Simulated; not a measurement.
TaO2:

```
CELL_PARAMETERS angstrom
5.00715 0.00000 0.00000
0.00000 5.00715 0.00000
0.00000 0.00000 2.87610
ATOMIC_POSITIONS crystal
Ta 0.50000 0.50000 0.00000
Ta 0.00000 0.00000 0.50000
O 0.78528 0.78528 0.00000
O 0.21472 0.21472 0.00000
O 0.28528 0.71472 0.50000
O 0.71472 0.28528 0.50000
```

The cell comes from a database or a generator and needn't be the stable form of this composition.

- Program: an electronic-structure code
- Task: relaxation of cell and atoms
- Functional: BLYP
- Potentials or basis: built-in PAW
- Cutoff: 420 eV (not typed: the program's choice for these potentials)
- k mesh: 6 × 6 × 9
- Occupations: fermi-dirac, width 0.05 eV
- Spin: no spin polarisation

At the start: volume 12.02 Å³/atom.

How do energy, volume and symmetry change on relaxing?

It ends after 8 steps and the volume is 12.29 Å³/atom (+2.3 %); space group P4_2/mnm (No. 136, to 0.05 Å).

Step by step:
```
step  energy change (eV)  largest force (eV/Å)  volume (Å³)
   1              0.0000                0.2187        72.11
   2             -0.0223                0.1255        74.17
   3             -0.0351                0.0978        73.70
   4             -0.0365                0.0331        73.64
   5             -0.0365                0.0004        73.70
   6             -0.0463                0.0004        73.70
   7             -0.0461                0.0001        73.77
   8             -0.0464                0.0000        73.77
```

Final structure:
```cif
data_structure
_symmetry_space_group_name_H-M 'P 1'
_symmetry_Int_Tables_number 1
_cell_length_a 5.0113
_cell_length_b 5.0113
_cell_length_c 2.9374
_cell_angle_alpha 90.000
_cell_angle_beta 90.000
_cell_angle_gamma 90.000
_cell_volume 73.77
loop_
_atom_site_label
_atom_site_type_symbol
_atom_site_fract_x
_atom_site_fract_y
_atom_site_fract_z
_atom_site_occupancy
Ta1 Ta 0.50000 0.50000 0.00000 1
Ta2 Ta 0.00000 0.00000 0.50000 1
O1 O 0.78862 0.78862 0.00000 1
O2 O 0.21138 0.21138 0.00000 1
O3 O 0.28862 0.71138 0.50000 1
O4 O 0.71138 0.28862 0.50000 1
```

Caveat: the plane-wave basis is chosen anew once the cell has moved, so the energies of steps on either side of that aren't comparable; the pressure holds a Pulay correction of +0.8 GPa for the finite cutoff; the PAW data sets come from PBE, with cores solved anew for the run's functional, which leaves a small shift of forces and pressure.

Time and hardware: the BLYP cell relaxation behind this (6 atoms in its input) took 28 s of wall time on 2 threads of Arm Neoverse V1, with a peak memory of 0.4 GiB. Command: `dft run input.yaml --threads 2 --pin off --max-ram 5632MiB --backend cpu --events-out ev --progress --plain --runs-dir out`. The host was shared, and the program was a development build.
